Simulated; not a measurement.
LaP:

```
La P
1.0
     0.00000    3.01250    3.01250
     3.01250    0.00000    3.01250
     3.01250    3.01250    0.00000
La P
1 1
Direct
  0.00000 0.00000 0.00000
  0.50000 0.50000 0.50000
```

Base run:

```yaml
Program: an electronic-structure code
Functional: PBE
Potentials_or_basis: built-in PAW
Cutoff: "420 eV (not typed: the program's choice for these potentials)"
k_mesh: 8 × 8 × 8
Occupations: fermi-dirac, width 0.05 eV
Spin: no spin polarisation
```

Its results: band gap on the k mesh none (metal or under the smearing width); pressure 1.0 GPa.

Task: After a change of settings the same cell gave: band gap on the k mesh none (metal or under the smearing width); pressure -3.2 GPa. Which change was it?
A. functional from PBE to LDA
B. functional from PBE to PBEsol
C. occupations from fermi-dirac, width 0.05 eV to gaussian, width 0.011 eV
D. functional from PBE to r2SCAN0; cutoff from 420 eV (not typed: the program's choice for these potentials) to 500 eV (not typed: the program's choice for these potentials); k mesh from 8 × 8 × 8 to 4 × 4 × 4

Result: A.

LDA binds more tightly than PBE, so the same cell stands under less pressure.

Caveats: spin-orbit coupling is left out, which moves the levels of the heavy elements; the PAW data sets come from PBE, with cores solved anew for the run's functional, which leaves a small shift of forces and pressure (some runs).

Timing: 7 timed runs behind this (inputs of 2 atoms) took 0.32 to 75 s of wall time each (median 0.86 s), on 2 threads of AMD EPYC 9R45 (Zen 5) or Intel Xeon 6975P-C (Granite Rapids). Among them: PBE single point, 0.32 s; PBEsol band structure, 0.76 s; LDA band structure, 0.86 s; r2SCAN0 band structure, 75 s. Each time covers all that its run computed. The hosts were shared, so the times are rough. The program was a development build.
